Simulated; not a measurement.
Here is a calculation.

input.yaml

```yaml
crystal:
  lattice:
    - [2.91612407, 0.0, 0.0]
    - [0.0, 2.91612407, 0.0]
    - [0.0, 0.0, 2.91612407]
  atoms:
    - { symbol: Ru, position: [-0.033271, 0.049314, -0.018342] }
    - { symbol: Si, position: [0.49691, 0.499035, 0.493144] }
hamiltonian:
  xc: r2scan
  pseudopotentials: { kind: paw }
kpoints:
  mp_grid: { grid: [9, 9, 9] }
scf:
  occupations: { method: methfessel_paxton, width: 0.1 }
output:
  forces: true
  stress: true
relax:
  f_tol: 0.01
  max_steps: 40
```

Potentials or basis: built-in PAW.

The run is started by

```bash
$ dft run input.yaml --threads 1 --pin off --max-ram 2560MiB --backend cpu --events-out ev --progress --plain --runs-dir out
```

(1) Estimate the energy gained by relaxing.

## Answers

(1) 37.4 meV/atom.

The r2SCAN relaxation behind this (2 atoms in its input) took 70 s of wall time on one thread of Intel Xeon 6975P-C (Granite Rapids), with a peak memory of 0.58 GiB. The host was shared with other jobs. The program was a development build.
